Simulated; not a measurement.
# TiSb$_{2}$: one input, then a changed one

Structure: COD 8100156, as refined from experiment and not relaxed.

First run: DFT, PBE, all-electron PAW with datasets made for the crystal, scalar-relativistic.

Command: `dft run input.yaml --threads 2 --pin off --max-ram 6144MiB --backend cpu --events-out ev --progress --plain --runs-dir out` The run took 13 s on 2 threads of AMD EPYC 9R45 (Zen 5), with other jobs on the host.

```yaml
crystal:
  lattice:
    - [-3.3264, 3.3264, 2.90355]
    - [3.3264, -3.3264, 2.90355]
    - [3.3264, 3.3264, -2.90355]
  atoms:
    - { symbol: Ti, position: [0.25, 0.25, 0.0] }
    - { symbol: Ti, position: [0.75, 0.75, 0.0] }
    - { symbol: Sb, position: [0.65159, 0.15159, 0.80318] }
    - { symbol: Sb, position: [0.15159, 0.34841, 0.5] }
    - { symbol: Sb, position: [0.34841, 0.84841, 0.19682] }
    - { symbol: Sb, position: [0.84841, 0.65159, 0.5] }
kpoints:
  mp_grid: { grid: [7, 7, 7] }
  band_path:
    path:
      - [0.0, 0.0, 0.0]
      - [0.0, 0.0, 0.5]
      - [-0.5, 0.5, 0.5]
      - [0.0, 0.0, 0.0]
      - [0.4404801318, 0.4404801318, -0.4404801318]
      - [-0.4404801318, 0.5595198682, 0.4404801318]
      - [-0.5, 0.5, 0.5]
      - [0.0, 0.0, 0.5]
      - [0.25, 0.25, 0.25]
    npoints: 8
scf:
  occupations: { method: fermi_dirac, width: 0.03 }
hamiltonian:
  xc: pbe
  pseudopotentials: { kind: all_electron, datasets: crystal }
output:
  forces: true
  stress: true
  eigenvalues: true
  efg: { contact_densities: true }
```

Result: converged; pressure 2.18 GPa; largest force 0.162 eV/Å; no gap on the k mesh; 11 SCF iterations.

No spin–orbit coupling, which matters for the heavy atoms here.

The input is then changed:

```diff
@@ -27,7 +27,9 @@
 scf:
   occupations: { method: fermi_dirac, width: 0.03 }
+  mixing: { algorithm: msr1, beta: 0.7 }
 hamiltonian:
   xc: pbe
   pseudopotentials: { kind: all_electron, datasets: crystal }
+  dispersion: d3bjatm
 output:
   forces: true
```

Question: Predict the outcome of the changed run.

Answer: It converged; pressure -1.73 GPa; largest force 0.155 eV/Å; no gap on the k mesh; 12 SCF iterations.
